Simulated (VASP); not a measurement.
Crystal: TiAu.

```
CELL_PARAMETERS angstrom
4.61507 0.00000 0.00000
0.00000 2.95519 0.00000
0.00000 0.00000 4.94751
ATOMIC_POSITIONS crystal
Ti 0.24735 0.99465 0.82007
Ti 0.74735 0.99465 0.17969
Au 0.25265 0.50535 0.32423
Au 0.75265 0.50535 0.67601
```

The cell is a database's computed one.

The cell isn't the ideal one: all Ti atoms moved 0.04 Å in one direction.

```yaml
Program: VASP 6.6.1
Task: relaxation of cell and atoms
Functional: PBE
Potentials_or_basis: VASP PAW PBE potentials, release 64 (Ti_sv, Au)
Cutoff: 600 eV
k_mesh: 6 × 9 × 6
Occupations: methfessel-paxton, width 0.1 eV
Spin: no spin polarisation
```

At the start: pressure 0.5 GPa; volume 16.87 Å³/atom.

Task: Where does the relaxation end?

Result: Over 15 steps the energy falls by 9.4 meV/atom and the volume is 16.95 Å³/atom (+0.5 %); space group Pmma (No. 51, to 0.05 Å).

Step by step:
```csv
step,energy change (eV),largest force (eV/Å),pressure (GPa),volume (Å³)
1,0.0000,0.3217,0.49,67.48
2,-0.0240,0.1979,-0.65,67.97
3,-0.0294,0.1173,-1.42,68.33
4,-0.0305,0.0471,1.82,66.88
5,0.0400,0.0675,0.35,67.55
6,-0.0344,0.0642,0.10,67.61
7,-0.0344,0.0626,0.14,67.58
8,-0.0344,0.0619,0.19,67.57
9,-0.0358,0.0489,0.11,67.62
10,-0.0367,0.0394,0.01,67.70
11,-0.0368,0.0395,-0.02,67.72
12,-0.0375,0.0258,0.01,67.73
13,-0.0376,0.0218,0.03,67.73
14,-0.0376,0.0212,0.04,67.73
15,-0.0377,0.0099,-0.07,67.79
```

Final structure:
```
Ti Au
1.0
     4.68889   -0.00012    0.00000
    -0.00002    2.90861    0.00001
     0.00000    0.00001    4.97065
Ti Au
2 2
Direct
  0.25008 0.00043 0.81052
  0.75008 0.00043 0.18948
  0.24992 0.49957 0.31694
  0.74992 0.49957 0.68305
```

Cost: the PBE cell relaxation behind this (4 atoms in its input) needed 44 min of wall time on one MPI rank of Intel Xeon 6975P-C (Granite Rapids). The command was `mpirun -np 1 vasp_std > vasp.out`. The host was shared, so the time is rough.
